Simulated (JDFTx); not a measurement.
# TiS2 under changes of volume

One of the cells (19.139 Å³/atom); the others are scaled copies at fixed shape and fractional positions:

```
CELL_PARAMETERS angstrom
3.41200 0.00000 0.00000
-1.70600 2.95488 0.00000
0.00000 0.00000 5.69500
ATOMIC_POSITIONS crystal
Ti 0.00000 0.00000 0.00000
S 0.66667 0.33333 0.75000
S 0.33333 0.66667 0.25000
```

| Item | Value |
| --- | --- |
| Program | JDFTx 1.7.0 (patched build) |
| Functional | PBE |
| Potentials or basis | PseudoDojo-SR-PBE-0.5-standard |
| Cutoff | 1143 eV |
| Density cutoff | 4572 eV |
| k mesh | 9 × 9 × 5 |
| Occupations | fermi-dirac, width 0.05 eV |
| Spin | no spin polarisation |

```csv
volume (Å³/atom),energy over the lowest point (meV/atom),pressure (GPa),largest force (eV/Å)
17.991,26.03,7.2,0.603
18.374,11.86,4.7,0.339
18.756,3.36,2.4,0.093
19.139,0.00,0.4,0.135
19.522,1.28,-1.5,0.347
19.905,?,?,?
20.287,16.08,-4.7,0.725
```

Question: What does the run at 19.905 Å³/atom give?

Answer: Energy over the lowest point 6.77 meV/atom; pressure -3.1 GPa; largest force 0.543 eV/Å.

Worked out: A Birch-Murnaghan fit of order 3 (a polynomial in V^(-2/3)) to the other rows has its minimum at 19.22 Å³/atom with B0 = V·E''(V) = 96 GPa and B' = 4.0 at fixed shape and positions, which overstates the stiffness. It gives 6.78 meV/atom at 19.905 Å³/atom, against the run's 6.77, and -dE/dV = -3.1 GPa, against -3.1.

Energies are extrapolated to zero smearing.

Caveats: forces may be off by hundredths of an eV/Å; this functional lacks dispersion, which binds the layers, so the pressure and a relaxed spacing across them are unreliable (some runs).

Time and hardware: 7 timed runs behind this (PBE equation of state; inputs of 3 atoms) took 4.7 to 5.1 min of wall time each (median 4.8 min), on one thread of Arm Neoverse V1. Launch command: `jdftx -c 1 -i TiS2.in -o TiS2.out`. The hosts were shared, so the times are rough.
